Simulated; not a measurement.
V2O5: do the settings matter for the field gradients?

Cell: a structure deposited in the COD, ions relaxed with PBE at fixed cell.

Space group Pmmn:1 (No. 59); a = 3.5450, b = 11.4980, c = 4.3450 Å.

```
site  Wyckoff  site symmetry       x       y       z
   V       4e            m..  0.0000  0.1485  0.8845
  O5       4e            m..  0.0000  0.3191  0.0053
  O9       2a            mm2  0.0000  0.0000  0.9958
 O11       4e            m..  0.0000  0.1450  0.5198
```

One atom of each set is listed.

Reference run. All values are calculated (DFT, PBE, plane waves and PAW, scalar-relativistic, 420 eV cutoff, Γ-centred 6×2×5 k-points, Fermi–Dirac smearing 0.02 eV), not measured.

Problem. The input is changed as follows: `scf.initial_density.chi_scale`: not typed → 0.3; `scf.lower_state_search`: not typed → light. What happens to V_zz (10²¹ V/m²) and η?

Solution. 

| site | V_zz reference | η reference | V_zz changed | η changed |
| --- | --- | --- | --- | --- |
| V | 0.70 | 0.92 | 0.70 | 0.92 |
| O5 | -4.97 | 0.71 | -4.97 | 0.71 |
| O9 | -5.93 | 0.01 | -5.93 | 0.01 |
| O11 | -1.20 | 0.62 | -1.20 | 0.62 |

All printed values agree. Mixing, solver and start steer the path to self-consistency, not the state that is reached here.

On the reference run: The database entry as given showed forces above 3 eV/Å or a pressure above 30 GPa, though relaxing it moves no atom far.

Time and hardware: of two timed runs behind this (inputs of 14 atoms), the shorter took 29 s of wall time and the longer 51 s, on one thread of Intel Xeon Platinum 8488C (Sapphire Rapids). Launch command: `dft run input.yaml --threads 1 --pin off --max-ram 2560MiB --backend cpu --events-out ev --progress --plain --runs-dir out`. The hosts were shared, and the program was a development build.
